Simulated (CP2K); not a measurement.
The system is CdO.

```
CELL_PARAMETERS angstrom
3.64389 0.00000 0.00000
-1.82195 3.15571 0.00000
0.00000 0.00000 5.72849
ATOMIC_POSITIONS crystal
Cd 0.33333 0.66667 0.99866
Cd 0.66667 0.33333 0.49866
O 0.33333 0.66667 0.38624
O 0.66667 0.33333 0.88624
```

Measurements of this composition are mostly on another form, of space group No. 225.

Program: CP2K 2026.2. Alike in all runs: task single point; potentials or basis POTENTIAL_UZH Cd GTH-PBE-q12, O GTH-PBE-q6; TZVP-MOLOPT-PBE-GTH basis; no spin polarisation; cell as given; k mesh 8 × 8 × 5; smearing fermi-dirac 0.05 eV.

Order these runs on this cell by their pressure, lowest first.
A. level vdW-DF-cx; cutoff of the non-local correlation (Ry) 300
B. level SCAN
C. level vdW-DF2; cutoff of the non-local correlation (Ry) 300
D. level rev-vdW-DF2; cutoff of the non-local correlation (Ry) 300
E. level LDA

E (-3.2 GPa), B (-1.0 GPa), A (0.6 GPa), D (2.3 GPa), C (10.1 GPa).

Caveats: the potentials were made for another functional, which shifts forces and pressure; the basis of atomic orbitals isn't converged, which shifts pressures, moduli and gaps.

Runs at the PBE level aren't shown here.

Wall time of the runs with 4 atoms in the input: LDA single point, 26 s; rev-vdW-DF2 single point, 29 s; vdW-DF2 single point, 29 s; vdW-DF-cx single point, 29 s; SCAN single point, 62 s. They ran on 2 MPI ranks of Arm Neoverse V2. Each time covers all that its run computed. The hosts were shared, so the times are rough.
